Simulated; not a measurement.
## MnI₂: projected DOS by orbital

```xyz
3
Lattice="4.1600 0.0000 0.0000 -2.0800 3.6027 0.0000 0.0000 0.0000 6.8200" Properties=species:S:1:pos:R:3 pbc="T T T"
Mn    0.0000    0.0000    0.0000
I     0.0000    2.4018    1.7050
I     2.0800    1.2009    5.1150
```

Atom numbers follow the list: Mn1, I2, I3.

The cell is COD entry 9009110, as deposited and not checked against the literature; nothing was relaxed. Its inner coordinates are ideal values, not refined ones.

The magnetic state is the one reached from the start moments; no search over orders was made, so it needn't be the ground state.

Spin–orbit coupling is left out, though it moves levels of the heavy atoms by tenths of an eV or more.

Level of theory: DFT, PBE, all-electron LAPW, scalar-relativistic.

Settings: a Γ-centred 11×11×6 k mesh, Fermi–Dirac smearing of 0.03 eV, basis error target 1 meV/atom, spin-polarised from start moments Mn1 4 μB, ending with a cell moment of 5.00 μB.

States per eV for one atom of each kind, in 0.4 eV bins named by their centres, from the valence-band top, projected on a minimal set of Löwdin-orthogonalised atomic shells; orbitals are real harmonics on the Cartesian axes, equal curves share a column, and empty bins are left out, as is all above 6.4 eV, near the top of the computed bands.

Mn1 3d:

```
# E all all_up all_dn dz2_up dz2_dn dxz_up=dyz_up dxz_dn=dyz_dn dx2-y2_up=dxy_up dx2-y2_dn=dxy_dn
-12.1 0.07 0.05 0.02 0.00 0.00 0.02 0.01 0.01 0.00
-11.7 0.01 0.00 0.01 0.00 0.00 0.00 0.00 0.00 0.00
-4.5 0.10 0.10 0.00 0.02 0.00 0.02 0.00 0.02 0.00
-4.1 0.19 0.17 0.02 0.06 0.00 0.03 0.00 0.03 0.00
-3.7 0.64 0.61 0.03 0.03 0.01 0.12 0.01 0.17 0.01
-3.3 2.58 2.54 0.04 0.26 0.01 0.67 0.01 0.47 0.01
-2.9 1.57 1.53 0.04 0.37 0.01 0.39 0.01 0.19 0.01
-2.5 3.92 3.84 0.08 1.05 0.01 0.54 0.02 0.86 0.02
-2.1 1.57 1.37 0.20 0.50 0.02 0.11 0.06 0.32 0.03
-1.7 1.04 0.59 0.45 0.14 0.01 0.08 0.14 0.15 0.08
-1.3 0.26 0.16 0.10 0.04 0.01 0.01 0.03 0.05 0.01
-0.9 0.35 0.33 0.02 0.01 0.00 0.11 0.01 0.05 0.00
-0.5 0.78 0.78 0.00 0.02 0.00 0.27 0.00 0.11 0.00
-0.1 0.40 0.40 0.00 0.00 0.00 0.13 0.00 0.07 0.00
1.1 0.24 0.00 0.24 0.00 0.08 0.00 0.04 0.00 0.04
1.5 2.63 0.00 2.63 0.00 0.90 0.00 0.44 0.00 0.43
1.9 4.26 0.00 4.26 0.00 1.21 0.00 0.24 0.00 1.29
2.3 3.82 0.00 3.82 0.00 0.14 0.00 1.38 0.00 0.46
2.7 0.12 0.00 0.12 0.00 0.01 0.00 0.04 0.00 0.02
3.9 0.02 0.00 0.02 0.00 0.00 0.00 0.00 0.00 0.01
4.3 0.03 0.00 0.03 0.00 0.01 0.00 0.00 0.00 0.01
4.7 0.02 0.00 0.01 0.00 0.00 0.00 0.00 0.00 0.00
5.1 0.01 0.00 0.01 0.00 0.00 0.00 0.00 0.00 0.00
5.5 0.02 0.00 0.02 0.00 0.00 0.00 0.00 0.00 0.00
5.9 0.01 0.00 0.01 0.00 0.00 0.00 0.00 0.00 0.00
6.3 0.03 0.00 0.03 0.00 0.01 0.00 0.01 0.00 0.01
```

I2 5p:

```
# E all all_up all_dn pz_up pz_dn px_up=py_up px_dn=py_dn
-12.5 0.01 0.01 0.00 0.00 0.00 0.00 0.00
-12.1 0.02 0.01 0.01 0.01 0.01 0.00 0.00
-4.5 0.30 0.30 0.00 0.07 0.00 0.12 0.00
-4.1 0.76 0.51 0.25 0.23 0.06 0.14 0.10
-3.7 1.56 0.77 0.79 0.19 0.30 0.29 0.24
-3.3 1.52 0.82 0.70 0.26 0.19 0.28 0.25
-2.9 0.82 0.41 0.40 0.13 0.11 0.14 0.15
-2.5 1.30 0.50 0.80 0.16 0.30 0.17 0.25
-2.1 1.77 0.66 1.12 0.29 0.30 0.18 0.41
-1.7 2.36 0.71 1.65 0.23 0.60 0.24 0.53
-1.3 1.02 0.40 0.62 0.09 0.26 0.15 0.18
-0.9 0.71 0.45 0.27 0.15 0.09 0.15 0.09
-0.5 0.89 0.89 0.00 0.38 0.00 0.26 0.00
-0.1 0.56 0.56 0.00 0.14 0.00 0.21 0.00
1.5 0.03 0.00 0.03 0.00 0.01 0.00 0.01
1.9 0.07 0.00 0.07 0.00 0.02 0.00 0.02
2.3 0.37 0.00 0.37 0.00 0.10 0.00 0.13
2.7 0.03 0.02 0.01 0.00 0.01 0.01 0.00
3.1 0.13 0.13 0.00 0.02 0.00 0.05 0.00
3.5 0.14 0.14 0.00 0.04 0.00 0.05 0.00
3.9 0.10 0.06 0.05 0.03 0.01 0.01 0.02
4.3 0.11 0.00 0.11 0.00 0.02 0.00 0.04
4.7 0.10 0.01 0.09 0.01 0.03 0.00 0.03
5.1 0.04 0.02 0.02 0.01 0.01 0.00 0.00
5.5 0.03 0.01 0.02 0.00 0.01 0.00 0.00
5.9 0.03 0.02 0.01 0.01 0.00 0.01 0.00
6.3 0.03 0.02 0.01 0.01 0.00 0.01 0.00
```

Mn1 4s:

```
# E all all_up all_dn
-12.9 0.03 0.02 0.00
-12.5 0.22 0.12 0.10
-12.1 0.12 0.05 0.07
-4.5 0.18 0.18 0.00
-4.1 0.40 0.29 0.11
-3.7 0.32 0.04 0.28
-3.3 0.08 0.03 0.04
-2.9 0.04 0.02 0.02
-2.5 0.09 0.07 0.02
-2.1 0.03 0.02 0.02
-1.7 0.02 0.01 0.01
-1.3 0.01 0.00 0.00
-0.5 0.01 0.01 0.00
1.5 0.02 0.00 0.02
1.9 0.04 0.00 0.04
2.3 0.01 0.00 0.01
2.7 0.10 0.10 0.00
3.1 0.49 0.49 0.00
3.5 0.53 0.52 0.01
3.9 0.45 0.20 0.25
4.3 0.53 0.00 0.53
4.7 0.48 0.03 0.45
5.1 0.13 0.04 0.08
5.5 0.10 0.01 0.08
5.9 0.04 0.01 0.03
6.3 0.03 0.02 0.01
```

I2 5s:

```
# E all all_up all_dn
-12.9 0.05 0.05 0.00
-12.5 0.76 0.44 0.31
-12.1 3.56 1.87 1.69
-11.7 0.36 0.00 0.36
-4.5 0.01 0.01 0.00
-4.1 0.03 0.03 0.00
-3.7 0.03 0.01 0.03
-3.3 0.02 0.01 0.01
-2.9 0.01 0.01 0.00
-2.5 0.01 0.01 0.00
-2.1 0.01 0.00 0.00
-1.7 0.01 0.00 0.01
2.3 0.01 0.00 0.01
3.1 0.01 0.01 0.00
3.5 0.02 0.02 0.00
3.9 0.02 0.01 0.01
4.3 0.01 0.00 0.01
4.7 0.02 0.00 0.02
5.1 0.01 0.00 0.00
```

Run time: the run behind this (3 atoms in its input) took 2.9 min (wall time) on one thread (processor not recorded). The program was a development build.
